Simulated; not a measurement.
**Sn2Pt: the effect of target pressure**

The system is Sn2Pt.

```
Pt Sn
1.0
     0.00000    3.21250    3.21250
     3.21250    0.00000    3.21250
     3.21250    3.21250    0.00000
Pt Sn
1 2
Direct
  0.00000 0.00000 0.00000
  0.75000 0.75000 0.75000
  0.25000 0.25000 0.25000
```

Alike in all runs:

| Property | Result |
| --- | --- |
| Program | unnamed code |
| Task | relaxation of cell and atoms |
| Functional | PBEsol |
| Potentials or basis | all-electron LAPW, scalar-relativistic |
| Basis error allowed | 0.002 eV/atom |
| k mesh | 7 × 7 × 7 |
| Occupations | fermi-dirac, width 0.05 eV |
| Spin | no spin polarisation |

Each run relaxes the cell or the atoms first.

```tsv
target pressure	relaxed volume (Å³/atom)
0 GPa	?
5 GPa	21.53
10 GPa	20.80
20 GPa	19.64
30 GPa	18.76
```

Task: What does the run with target pressure 0 GPa give?

Result: Relaxed volume 22.43 Å³/atom.

Worked out: In Murnaghan's law V^(-B') rises as a straight line in P. The other rows fit best with B' = 4.2, V0 = 22.42 Å³/atom and B0 = 113 GPa, which gives 22.42 Å³/atom at 0 GPa, against the run's 22.43.

Caveats: the volume moved by over 15 % (some runs).

Timing: 5 timed runs behind this (PBEsol cell relaxation; inputs of 3 atoms) needed 30 to 37 s of wall time each (median 32 s), on 2 threads of Arm Neoverse V1. Launch command: `dft run input.yaml --threads 2 --pin off --max-ram 8192MiB --backend cpu --events-out ev --progress --plain --runs-dir out`. The hosts were shared, and the program was a development build.
